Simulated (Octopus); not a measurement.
# B2W (P6/mmm) in Octopus: equation of state, part 2 of 2

Octopus 16.4. Earlier steps stand in the parts before.

## Step 6: Equation of state, PBEsol, 8.35 Å³/atom (volume scaled by 1.04)

inp

```
CalculationMode = gs
UnitsOutput = eV_Angstrom
PeriodicDimensions = 3
ExperimentalFeatures = yes
PseudopotentialSet = pseudodojo_pbesol
%LatticeParameters
 1*angstrom | 1*angstrom | 1*angstrom
%
%LatticeVectors
 3.0597413995 | 0 | 0
 -1.5298706998 | 2.649813781 | 0
 0 | 0 | 3.0901361817
%
%ReducedCoordinates
 "W" | 0 | 0 | 0
 "B" | 0.6666666667 | 0.3333333333 | 0.5
 "B" | 0.3333333333 | 0.6666666667 | 0.5
%
%Spacing
 0.12748922*angstrom | 0.12748922*angstrom | 0.12875567*angstrom
%
DerivativesOrder = 8
%KPointsGrid
 10 | 10 | 9
%
KPointsUseSymmetries = yes
XCFunctional = gga_x_pbe_sol + gga_c_pbe_sol
SmearingFunction = fermi_dirac
Smearing = 0.05*eV
ExtraStates = 9
Eigensolver = chebyshev_filter
ConvRelDens = 3e-7
MaximumIter = 120
%Output
 density | cube
 elf | cube
 potential | cube
%
```

Potentials or basis: pseudodojo_pbesol (PseudoDojo 0.4, PBEsol).

Run with:

```bash
$ OMP_NUM_THREADS=1 octopus > out.log
```

out.log:

```text
Running octopus

[... 13 lines left out ...]

Input: [AllElectronType = no]
Input: [PseudopotentialSet = pseudodojo_pbesol]
Reading Coordinates from ReducedCoordinates block

****************************** Species *******************************
  Species 'W'
    type             : pseudopotential
    file             : 'W.upf'
    file format      : UPF2
    valence charge   : 14.0
    atomic number    :  74
    form on file     : kleinman-bylander
    lmax             : 3
    llocal           : -1
    projectors per l : 2
    total projectors : 8
    application form : kleinman-bylander
    orbitals         : 10
    bound orbitals   : 10

  Species 'B'
    type             : pseudopotential
    file             : 'B.upf'
    file format      : UPF2
    valence charge   : 3.0
    atomic number    :   5
    form on file     : kleinman-bylander
    lmax             : 1
    llocal           : -1
    projectors per l : 2
    total projectors : 4
    application form : kleinman-bylander
    orbitals         :  4
    bound orbitals   :  4

**********************************************************************

***************************** Symmetries *****************************
Space group No.  191
International: P6/mmm
Schoenflies: D6h^1
Info: The system has    24 symmorphic symmetries that can be used.
  Index                Rotation matrix                      Fractional translations
    1 :     1   0   0     0   1   0     0   0   1      0.000000    0.000000    0.000000
    2 :    -1   0   0     0  -1   0     0   0  -1      0.000000    0.000000    0.000000
    3 :     1   1   0    -1   0   0     0   0   1      0.000000    0.000000    0.000000
    4 :    -1  -1   0     1   0   0     0   0  -1      0.000000    0.000000    0.000000
    5 :     0   1   0    -1  -1   0     0   0   1      0.000000    0.000000    0.000000
    6 :     0  -1   0     1   1   0     0   0  -1      0.000000    0.000000    0.000000
[... 16 lines left out ...]
   23 :     1   0   0    -1  -1   0     0   0  -1      0.000000    0.000000    0.000000
   24 :    -1   0   0     1   1   0     0   0   1      0.000000    0.000000    0.000000
Info: The system also has     0 nonsymmorphic symmetries (not used for electrons).
**********************************************************************

Input: [CurvMethod = curv_affine]
Input: [DerivativesStencil = stencil_stargeneral]

****************************** Lattice *******************************
  Lattice Vectors [A]
    3.059741    0.000000    0.000000
   -1.529871    2.649814    0.000000
    0.000000    0.000000    3.090136
  Cell volume =            25.0540 [A^3]
  Reciprocal-Lattice Vectors [A^-1]
[... 200 lines left out ...]
Eigenvalues [eV]
 #st  Spin   Eigenvalue      Occupation
#k =       1, k = (  0.000000,  0.000000,  0.000000)
   1   --   -59.073233       2.000000
   2   --   -23.664967       2.000000
   3   --   -23.347385       2.000000
   4   --   -23.347375       2.000000
   5   --    -2.864131       2.000000
   6   --     7.569376       2.000000
[... 10 lines left out ...]
  17   --    20.579136       0.000000
  18   --    24.390824       0.000000
#k =       2, k = (  0.100000,  0.000000,  0.000000)
   1   --   -59.054792       2.000000
   2   --   -23.648824       2.000000
   3   --   -23.345783       2.000000
   4   --   -23.295979       2.000000
   5   --    -2.630108       2.000000
   6   --     7.427584       2.000000
[... 10 lines left out ...]
  17   --    20.799212       0.000000
  18   --    24.811268       0.000000
[... 68 further k-points ...]
Fermi energy =    19.482100 eV
Generating random wavefunctions for states       19 and above
Orthogonalizing wavefunctions.
Info: Ground-state restart information will be written to 'restart/gs'.
Info: SCF using complex wavefunctions.
Info: Starting SCF iteration.

** Warning:
**   Symmetrization discrepancy ratio (scalar) =  4.37185E-02

*********************** SCF CYCLE ITER #    1 ************************
 etot  = -2.17586177E+03 abs_ev   =  5.21E+01 rel_ev   =  2.90E-01
 ediff =        8.00E+01 abs_dens =  2.20E+00 rel_dens =  1.10E-01
Matrix vector products: 1750
Converged eigenvectors: 0

#  State  KPoint  Eigenvalue [eV]  Occupation    Error
      1       1      -59.076173    2.000000   ( 1.2E-06)
      1       3      -59.074309    2.000000   ( 2.7E-06)
      1       2      -59.073008    2.000000   ( 3.3E-06)
      1       5      -59.071147    2.000000   ( 6.4E-06)
      1       8      -59.069585    2.000000   ( 5.8E-06)
      1       4      -59.067277    2.000000   ( 5.6E-06)
      1      11      -59.066434    2.000000   ( 9.8E-06)
      1       6      -59.065424    2.000000   ( 2.1E-05)
[... 23 lines left out ...]
     19      10       34.034881    0.000000   ( 2.2E-01)
     19       6       34.687822    0.000000   ( 2.6E-01)
     19       4       34.858262    0.000000   ( 2.0E-01)
     19      24       35.022043    0.000000   ( 2.7E-01)
     19      11       35.099355    0.000000   ( 2.4E-01)
     19      18       35.234827    0.000000   ( 2.1E-01)
     19       7       35.338903    0.000000   ( 2.0E-01)
     19       1       36.307950    0.000000   ( 3.3E-01)

Density of states:

--------------------------%-------------------------------------------
--------------------------%-------------------------------------------
--------------------------%-------------------------------------------
--------------------------%-------------------------------------------
--------------------------%-------------------------------------------
%-------------------------%----------------------------%--------------
%------------------------%%---------------------%%----%%%%%%%---------
%------------------------%%----------------%---%%%---%%%%%%%%%--------
%------------------------%%----------------%-%%%%%%-%%%%%%%%%%%%------
%------------------------%%---------------%%%%%%%%%%%%%%%%%%%%%%%%-%--
                                                     ^

Fermi energy =    14.339390 eV

**********************************************************************

*********************** SCF CYCLE ITER #    2 ************************
 etot  = -2.22297982E+03 abs_ev   =  1.43E+01 rel_ev   =  7.36E-02
 ediff =        1.73E+00 abs_dens =  1.33E+00 rel_dens =  6.66E-02
Matrix vector products: 1750
Converged eigenvectors: 0
[... 139 lines left out ...]
*********************** SCF CYCLE ITER #   14 ************************
 etot  = -2.22355488E+03 abs_ev   =  1.16E-05 rel_ev   =  6.02E-08
 ediff =        6.09E-07 abs_dens =  1.63E-07 rel_dens =  8.17E-09
Matrix vector products: 1750
Converged eigenvectors: 602

#  State  KPoint  Eigenvalue [eV]  Occupation    Error
      1       1      -61.256188    2.000000   ( 2.2E-08)
      1       3      -61.254530    2.000000   ( 2.2E-08)
      1       2      -61.253297    2.000000   ( 2.2E-08)
      1       5      -61.251642    2.000000   ( 2.2E-08)
      1       8      -61.250328    2.000000   ( 2.2E-08)
      1       4      -61.248065    2.000000   ( 2.2E-08)
      1      11      -61.247449    2.000000   ( 2.2E-08)
      1       6      -61.246415    2.000000   ( 2.2E-08)
[... 23 lines left out ...]
     19      13       31.353100    0.000000   ( 7.4E-02)
     19       9       31.458385    0.000000   ( 8.1E-02)
     19      15       31.482576    0.000000   ( 6.1E-02)
     19       5       31.661984    0.000000   ( 8.8E-02)
     19       4       31.785149    0.000000   ( 8.1E-02)
     19       7       32.227805    0.000000   ( 7.9E-02)
     19       6       32.306706    0.000000   ( 5.9E-02)
     19      10       32.610038    0.000000   ( 6.8E-02)

Density of states:

--------------------------%-------------------------------------------
--------------------------%-------------------------------------------
--------------------------%-------------------------------------------
--------------------------%-------------------------------------------
--------------------------%-------------------------------------------
--------------------------%-------------------------------------------
--------------------------%------------------------%----%-------------
%-------------------------%-----------------------%%----%%-%%%%-------
%-------------------------%-------------------%--%%%%--%%%%%%%%%%%----
%-------------------------%------------------%%%%%%%%%%%%%%%%%%%%%%%--
                                                       ^

Fermi energy =    13.892810 eV

**********************************************************************

Info: SCF converged in   14 iterations

** Warning:
**   Some of the states are not fully converged!

Info: Number of matrix-vector products:      24500
Info: Writing output to static/

Info: Finished writing information to 'restart/gs'.

Octopus emitted 19 warnings.
```

It took 5.7 min on 1 thread of Arm Neoverse V2, shared host; peak memory 1.1 GiB.

What came out:

```
Free energy            : -2223.5649 eV
Band gap on the k mesh : none (metal or under the smearing width)
```

## Step 7: Equation of state, PBEsol, 7.55 Å³/atom (volume scaled by 0.94)

inp, as its differences from that of step 6:

```diff
@@ -9,5 +9,5 @@
 %LatticeVectors
- 3.0597413995 | 0 | 0
- -1.5298706998 | 2.649813781 | 0
- 0 | 0 | 3.0901361817
+ 2.9583500483 | 0 | 0
+ -1.4791750242 | 2.5620062951 | 0
+ 0 | 0 | 2.9877376316
 %
@@ -19,3 +19,3 @@
 %Spacing
- 0.12748922*angstrom | 0.12748922*angstrom | 0.12875567*angstrom
+ 0.12326459*angstrom | 0.12326459*angstrom | 0.12448907*angstrom
 %
```

Run with:

```bash
$ OMP_NUM_THREADS=1 octopus > out.log
```

Wall time 6.4 min (1 thread of Arm Neoverse V2, shared host); peak memory 1.1 GiB.

It converged, with:

```yaml
Free_energy: -2223.0188 eV
Band_gap_on_the_k_mesh: none (metal or under the smearing width)
```

## Step 8: Equation of state, PBEsol, 8.51 Å³/atom (volume scaled by 1.06)

inp, as its differences from that of step 7:

```diff
@@ -9,5 +9,5 @@
 %LatticeVectors
- 2.9583500483 | 0 | 0
- -1.4791750242 | 2.5620062951 | 0
- 0 | 0 | 2.9877376316
+ 3.0792307237 | 0 | 0
+ -1.5396153619 | 2.6666920308 | 0
+ 0 | 0 | 3.1098191084
 %
@@ -19,3 +19,3 @@
 %Spacing
- 0.12326459*angstrom | 0.12326459*angstrom | 0.12448907*angstrom
+ 0.12830128*angstrom | 0.12830128*angstrom | 0.12957580*angstrom
 %
@@ -33,6 +33 @@
 MaximumIter = 120
-%Output
- density | cube
- elf | cube
- potential | cube
-%
```

Run with:

```bash
$ OMP_NUM_THREADS=1 octopus > out.log
```

Wall time 6.6 min (1 thread of Arm Neoverse V2, shared host); peak memory 1.1 GiB.

It converged, with:

* Free energy: -2223.5973 eV
* Band gap on the k mesh: none (metal or under the smearing width)

## Step 9: Equation of state, PBEsol

Potentials or basis: pseudodojo_pbesol (PseudoDojo 0.4, PBEsol).

This step only gathers the single runs of the series.

What came out:

| Property | Result |
| --- | --- |
| Equilibrium volume | 8.70 Å³/atom (rough: see the caveat) |
| Bulk modulus at fixed shape and positions | 314 GPa (rough) |

Energy against volume, from the lowest point:
| volume (Å³/atom) | energy (meV/atom) |
| --- | --- |
| 7.548 | 192.84 |
| 7.709 | 135.71 |
| 7.870 | 90.49 |
| 8.030 | 54.69 |
| 8.191 | 28.65 |
| 8.351 | 10.82 |
| 8.512 | 0.00 |

Caveat: the minimum lies near or beyond the end of the volumes run; the number of grid points is fixed, so the spacing changes with the cell, which shifts volumes and moduli; the cell was scaled at fixed shape and fractional positions, which overstates the stiffness of a crystal with free parameters, most of all of layers and chains. The run has no spin-orbit coupling, so splittings on W are missing.
